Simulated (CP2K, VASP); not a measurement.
Given: the input of a run of CP2K 2026.2 on ZnNi. 

File znni_scf.inp:

```
&GLOBAL
  PROJECT znni_scf
  RUN_TYPE ENERGY_FORCE
  PRINT_LEVEL LOW
&END GLOBAL
&FORCE_EVAL
  METHOD QS
  STRESS_TENSOR ANALYTICAL
  &DFT
    BASIS_SET_FILE_NAME BASIS_MOLOPT_UZH
    POTENTIAL_FILE_NAME GTH_POTENTIALS
    UKS T
    MULTIPLICITY 3
    &MGRID
      CUTOFF 650
      REL_CUTOFF 60
      NGRIDS 4
    &END MGRID
    &QS
      METHOD GPW
      EPS_DEFAULT 1.0E-10
    &END QS
    &KPOINTS
      SCHEME MONKHORST-PACK 9 9 9
      GAMMA_CENTERED T
      SYMMETRY T
      SYMMETRY_BACKEND SPGLIB
    &END KPOINTS
    &SCF
      SCF_GUESS ATOMIC
      EPS_SCF 1.0E-6
      MAX_SCF 150
      ADDED_MOS 13 15
      CHOLESKY OFF
      EPS_EIGVAL 1.0E-7
      &DIAGONALIZATION ON
        ALGORITHM STANDARD
      &END DIAGONALIZATION
      &MIXING ON
        METHOD BROYDEN_MIXING
        ALPHA 0.2
        BETA 1.5
        NBUFFER 10
      &END MIXING
      &SMEAR ON
        METHOD GAUSSIAN
        SIGMA [eV] 0.1
      &END SMEAR
    &END SCF
    &XC
      &XC_FUNCTIONAL
        &LDA_X
        &END LDA_X
        &LDA_C_PW
        &END LDA_C_PW
      &END XC_FUNCTIONAL
    &END XC
    &PRINT
      &KPOINTS ON
      &END KPOINTS
      &MULLIKEN ON
      &END MULLIKEN
      &MO ON
        ENERGIES T
        OCCUPATION_NUMBERS T
        &EACH
          QS_SCF 0
        &END EACH
        ADD_LAST NUMERIC
      &END MO
      &LOWDIN ON
      &END LOWDIN
      &HIRSHFELD ON
        SHAPE_FUNCTION DENSITY
      &END HIRSHFELD
    &END PRINT
  &END DFT
  &SUBSYS
    &CELL
      A 2.9083000000 0.0000000000 0.0000000000
      B 0.0000000000 2.9083000000 0.0000000000
      C 0.0000000000 0.0000000000 2.9083000000
      PERIODIC XYZ
    &END CELL
    &COORD
      SCALED
      Zn  0.5000000000 0.5000000000 0.5000000000
      Ni  0.0000000000 0.0000000000 0.0000000000
    &END COORD
    &KIND Zn
      BASIS_SET TZVP-MOLOPT-PBE-GTH-q12
      POTENTIAL GTH-PADE-q12
    &END KIND
    &KIND Ni
      BASIS_SET TZVP-MOLOPT-PBE-GTH-q18
      POTENTIAL GTH-PADE-q18
      MAGNETIZATION 1.0
    &END KIND
    &PRINT
      &ATOMIC_COORDINATES ON
      &END ATOMIC_COORDINATES
      &CELL ON
      &END CELL
    &END PRINT
  &END SUBSYS
  &PRINT
    &FORCES ON
    &END FORCES
    &STRESS_TENSOR ON
    &END STRESS_TENSOR
  &END PRINT
&END FORCE_EVAL
```

Potentials or basis: GTH_POTENTIALS Zn GTH-PADE-q12, Ni GTH-PADE-q18; TZVP-MOLOPT-PBE-GTH basis.

The run is started by

```bash
$ OMP_NUM_THREADS=1 cp2k.psmp -i znni_scf.inp -o znni_scf.out
```

Question: Translate it to VASP 6.6.1. Potentials or basis there: LDA PAW files Ni, Zn, 500 eV.

Answer: As run (cutoffs and basis follow the program's own potentials, and thresholds, step limits or extra output files can differ):

The input INCAR:

```
SYSTEM = ZnNi
ALGO = Normal
EDIFF = 1E-6
ENCUT = 500
GGA = CA
ISIF = 2
ISMEAR = 0
ISPIN = 2
LASPH = .True.
LCHARG = .False.
LMAXMIX = 4
LORBIT = 11
LREAL = .False.
LWAVE = .False.
MAGMOM = 0 1
NELM = 150
PREC = Accurate
SIGMA = 0.1
```

Contents of KPOINTS:

```
k-points
0
Gamma
  9 9 9
  0 0 0
```

The input POSCAR:

```
ZnNi
1.0
    2.9083000000      0.0000000000      0.0000000000
    0.0000000000      2.9083000000      0.0000000000
    0.0000000000      0.0000000000      2.9083000000
Zn Ni
1 1
Direct
    0.5000000000      0.5000000000      0.5000000000
    0.0000000000      0.0000000000      0.0000000000
```

Potentials or basis: VASP PAW LDA potentials, release 64 (Zn, Ni).

Launch:

```console
$ cat potpaw_LDA.64/Zn/POTCAR potpaw_LDA.64/Ni/POTCAR > POTCAR
$ mpirun -np 1 vasp_std > vasp.out
```

Both were run:

|  | CP2K | VASP |
| --- | --- | --- |
| Pressure | -18.9 GPa | -14.8 GPa |
| Net moment | 0.00 μB per cell | 0.00 μB per cell |

The potentials hold 30 and 22 valence electrons a cell.

The two programs' LDA may be different fits to the electron gas.

The magnetic state is the one that the start led to; the real crystal's order can differ.

The two runs disagree by more than potentials and bases usually give (in gap, levels, pressure or energy); the cause wasn't traced.

The cell lies far from this level's equilibrium.

Pressure is positive in compression.

Wall times: LDA single point in CP2K, 9.8 min on one thread of Arm Neoverse V2. The hosts were shared with other jobs, which can slow a run.
